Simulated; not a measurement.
The system is CoO.

```xyz
2
Lattice="1.5055 0.8692 2.4399 -1.5055 0.8692 2.4399 0.0000 -1.7384 2.4399" Properties=species:S:1:pos:R:3 pbc="T T T"
Co    0.0000    0.0000    0.0000
O     0.0000    0.0000    3.6599
```

The cell is a database's computed one.

Base run:

| Quantity | Value |
| --- | --- |
| Program | unnamed code |
| Functional | PBE |
| Potentials or basis | all-electron LAPW, scalar-relativistic |
| Cutoff | 363 eV (chosen from the basis error) |
| Basis error allowed | 0.001 eV/atom |
| k mesh | 11 × 11 × 11 |
| Occupations | fermi-dirac, width 0.05 eV |
| Spin | collinear spin, ferromagnetic start |
| Starting moments | [2.0, 0.0] μB |

Its results: pressure -0.1 GPa; net moment 2.90 μB per cell; site moments Co +2.57; O +0.31 μB.

Task: After a change of settings the same cell gave: pressure 0.3 GPa; net moment 3.00 μB per cell; site moments Co +2.70; O +0.27 μB. Which change was it?
A. functional from PBE to r2SCAN
B. functional from PBE to PBEsol
C. functional from PBE to LDA

Result: A.

Caveats: a cell with one magnetic atom can't hold antiferromagnetic order, which such compounds often take.

Wall-clock times with 2 atoms in the input: LDA band structure, 27 s; PBEsol band structure, 28 s; PBE band structure, 35 s; r2SCAN band structure, 56 s. They ran on 2 threads of Arm Neoverse V2. This isn't a like-for-like benchmark. The hosts were shared, and the program was a development build.
